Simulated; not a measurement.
## NbC (Niobocarbide): single point with PBE

The system is NbC (Niobocarbide).

```
Nb C
1.0
     0.00000    2.23455    2.23455
     2.23455    0.00000    2.23455
     2.23455    2.23455    0.00000
Nb C
1 1
Direct
  0.00000 0.00000 0.00000
  0.50000 0.50000 0.50000
```

| Item | Value |
| --- | --- |
| Program | unnamed code |
| Task | single point |
| Functional | PBE |
| Potentials or basis | built-in PAW |
| Cutoff | 420 eV (not typed: the program's choice for these potentials) |
| k mesh | 10 × 10 × 10 |
| Occupations | gaussian, width 0.029 eV |
| Spin | no spin polarisation |

- Pressure: 3.2 GPa
- Band gap on the k mesh: none (metal or under the smearing width)

Levels at points of the mesh, in eV from the Fermi level:
```csv
k point,band 7,band 8,band 9,band 10,band 11,band 12
"(0.00, 0.00, 0.00)",-1.16,-1.16,-0.07,-0.07,-0.07,0.51
"(0.00, 0.00, -0.50)",-4.97,-4.97,2.29,2.29,3.72,5.93
"(0.00, -0.50, -0.50)",-3.69,-1.16,-1.16,2.14,3.39,3.39
```

Run time: 0.82 s on 2 threads of Arm Neoverse V1 (shared host), peak memory 0.28 GiB.
